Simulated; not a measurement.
# A series in volume scale on HgTe

All results are calculated. Free energy against uniform scaling of the volume at fixed shape and fractions; periodic cell, basis, potentials, k mesh and filling as listed.

The cell before it is scaled or strained (space group P3_221, No. 154):
```
CELL_PARAMETERS angstrom
4.66290 0.00000 0.00000
-2.33150 4.03820 0.00000
0.00000 0.00000 10.40800
ATOMIC_POSITIONS crystal
Hg 0.68832 0.68832 0.00000
Hg 0.31168 0.00000 0.66667
Hg 0.00000 0.31168 0.33333
Te 0.51372 0.51372 0.50000
Te 0.48628 0.00000 0.16667
Te 0.00000 0.48628 0.83333
```

Settings of every row: functional PBEsol; dispersion none; potentials PAW; wave cutoff 530.62 eV; density cutoff 2122.5 eV; k mesh 5x5x2; k shift 0x0x0; occupations gaussian; smearing width 0.1 eV; spin none; SCF threshold exponent -9.

Limits: no spin-orbit coupling, which can matter with elements this heavy; the cell comes from a prototype or a list of computed structures and needn't be the stable phase.

```csv
row,volume scale,V (Å³/atom),energy above lowest point (meV/atom)
1,0.9,29.397,21
2,0.925,30.214,6.6
3,0.95,31.03,0
4,0.975,31.847,0.1
5,1,32.663,5.9
6,1.025,33.48,?
7,1.05,34.296,31.2
8,1.075,35.113,49.4
9,1.1,35.93,70.6
```

Question: what energy above lowest point should row 6 give?

Worked fit of energy above lowest point. Take u = (V_r/V)^(2/3) − 1 with V_r = 32.255 Å³ an atom, which is twice the finite (Eulerian) strain; such expansions in the strain, on which the Birch-Murnaghan equation of state is built, carry the rest volume and the bulk modulus. The shown rows have u = 0.06381, 0.04454, 0.02615, 0.00852, -0.00834, -0.04008, -0.05503, -0.06941. Least squares give energy above lowest point = 2.34 − 344.1 × u + 9608 × u² + 5763 × u³ meV/atom; a parabola predicts inner rows, each left out in turn, worse (root mean square 0.4 against 0.024 meV/atom). All shown rows lie on it to the printed digit. Its lowest point lies at u = 0.0176, or V = 31.42 Å³ an atom, and the curvature there gives the bulk modulus at fixed shape and fractions, B = (4/9)(1 + u)² E″(u)/V = 46.5 GPa. Letting shape and atoms relax would as a rule lower it, by much in layered, chain or molecular crystals. The withheld row has u = -0.02454, so the fit gives 2.34 − 344.1 × (-0.02454) + 9608 × (-0.02454)² + 5763 × (-0.02454)³ = 16.5 meV/atom.

The calculation gave 16.5 meV/atom. The fit meets it to the printed digit.

Run times: 9 timed runs behind this (inputs of 6 atoms) took 11 to 14 s of wall time each (median 12 s), on one thread of Arm Neoverse V1. The hosts were shared with other jobs. The program was a development build.
